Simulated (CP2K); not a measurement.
The system is GaAs.

```
CELL_PARAMETERS angstrom
3.99359 0.00000 0.00000
-1.99680 3.45855 0.00000
0.00000 0.00000 6.58611
ATOMIC_POSITIONS crystal
As 0.66667 0.33333 0.87402
As 0.33333 0.66667 0.37402
Ga 0.66667 0.33333 0.49998
Ga 0.33333 0.66667 0.99998
```

Measurements of this composition are mostly on another form, of space group No. 216.

Base run:

| Quantity | Value |
| --- | --- |
| Program | CP2K 2026.2 |
| Functional | PBEsol |
| Potentials or basis | POTENTIAL_UZH As GTH-PBE-q5, Ga GTH-PBE-q13; TZVP-MOLOPT-PBE-GTH basis |
| Density cutoff | 9184 eV |
| k mesh | 8 × 8 × 4 |
| Occupations | fermi-dirac, width 0.05 eV |
| Spin | no spin polarisation |

Its results: band gap on the k mesh 0.32 eV, direct; pressure 1.2 GPa.

Question: After a change of settings the same cell gave: band gap on the k mesh 0.31 eV, direct; pressure 3.7 GPa. Which change was it?
A. functional from PBEsol to r2SCAN
B. functional from PBEsol to LDA
C. functional from PBEsol to vdW-DF2
D. functional from PBEsol to optB88-vdW

Answer: D.

Caveats: the potentials were made for another functional, which shifts forces and pressure; the basis of atomic orbitals isn't converged, which shifts pressures, moduli and gaps.

Runs at the PBE level aren't shown here.

Run times: 6 timed runs behind this (inputs of 4 atoms) took 46 s to 2.2 min of wall time each (median 55 s), on one thread of Arm Neoverse V2. For example: LDA single point, 46 s; PBEsol single point, 47 s; optB88-vdW single point, 59 s; vdW-DF2 single point, 60 s; r2SCAN single point, 2.2 min. Each time covers all that its run computed. The hosts were shared with other jobs, which can slow a run.
